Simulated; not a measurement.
What is wrong with this input? (PdAu$_{3}$)

The input below was meant for crystalline PdAu$_{3}$, with PBE, plane waves and PAW.

```yaml
crystal:
  lattice:
    - [4.07108259, 0.0, 0.0]
    - [0.0, 4.07108259, 0.0]
    - [0.0, 0.0, 4.07108259]
  atoms:
    - { symbol: Pd, position: [0.0, 0.0, 0.0] }
    - { symbol: Au, position: [0.0, 0.5, 0.5] }
    - { symbol: Au, position: [0.5, 0.0, 0.5] }
    - { symbol: Au, position: [0.5, 0.5, 0.0] }
basis:
  ecutwfc: 420
kpoints:
  mp_grid: { grid: [10, 10, 10] }
hamiltonian:
  xc: pbe
scf:
  occupations: { method: gaussian, width: 0.1 }
  n_extra_bands: 0
output:
  forces: true
  stress: true
  eigenvalues: true
```

The program printed:

```text
Error: inconsistent input (scf.n_extra_bands, scf.occupations.method): n_bands = 38 leaves no empty band above the 38 bands per channel that the deck's 75 electrons occupy, and the occupations search for the Fermi level (a smearing at a finite width, or tetrahedra): a level found among occupied bands alone can fill a metal as an insulator …
```

Task: Name the fault and the cure.

Result: The fault is no empty bands beside a smearing. A smearing spreads electrons over states above the Fermi level, and these must be among the bands solved. The cure is more bands.

The change to the input:

```diff
 scf:
-  n_extra_bands: 0
```

Result of the mended run: no gap, a pressure of 3.40 GPa.